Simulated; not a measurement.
TiWC2 under changes of volume

One of the cells (10.308 Å³/atom); the others are scaled copies at fixed shape and fractional positions:

```
W Ti C
1.0
     1.53442    0.88590    5.05550
    -1.53442    0.88590    5.05550
     0.00000   -1.77180    5.05550
W Ti C
1 1 2
Direct
  0.00000 0.00000 0.00000
  0.50000 0.50000 0.50000
  0.75063 0.75063 0.75063
  0.24937 0.24937 0.24937
```

The cell comes from a database or a generator and needn't be the stable form of this composition.

```yaml
Program: an electronic-structure code
Functional: LDA
Potentials_or_basis: all-electron LAPW, scalar-relativistic
Cutoff: 313 eV (chosen from the basis error)
Basis_error_allowed: 0.002 eV/atom
k_mesh: 10 × 10 × 10
Occupations: fermi-dirac, width 0.05 eV
Spin: no spin polarisation
```

```csv
volume (Å³/atom),energy over the lowest point (meV/atom),pressure (GPa),largest force (eV/Å)
9.690,1.63,5.1,0.185
9.896,0.00,-2.4,0.079
10.102,7.54,-9.1,0.019
10.308,23.30,-15.2,0.110
10.514,46.43,-20.6,0.193
10.721,76.18,-25.5,0.270
10.927,?,?,?
```

Task: What does the run at 10.927 Å³/atom give?

Result: Energy over the lowest point 111.85 meV/atom; pressure -29.8 GPa; largest force 0.341 eV/Å.

Worked out: A Birch-Murnaghan fit of order 3 (a polynomial in V^(-2/3)) to the other rows has its minimum at 9.83 Å³/atom with B0 = V·E''(V) = 355 GPa and B' = 4.5 at fixed shape and positions, which overstates the stiffness. It gives 111.65 meV/atom at 10.927 Å³/atom, against the run's 111.85, and -dE/dV = -29.7 GPa, against -29.8.

Energies are extrapolated to zero smearing.

Time and hardware: 7 timed runs behind this (LDA single point; inputs of 4 atoms) took 34 to 48 s of wall time each (median 39 s), on 2 threads of AMD EPYC 7R13 (Zen 3). Launch command: `dft run input.yaml --threads 2 --pin off --max-ram 8192MiB --backend cpu --events-out ev --progress --plain --runs-dir out`. The hosts were shared with other jobs. The program was a development build.
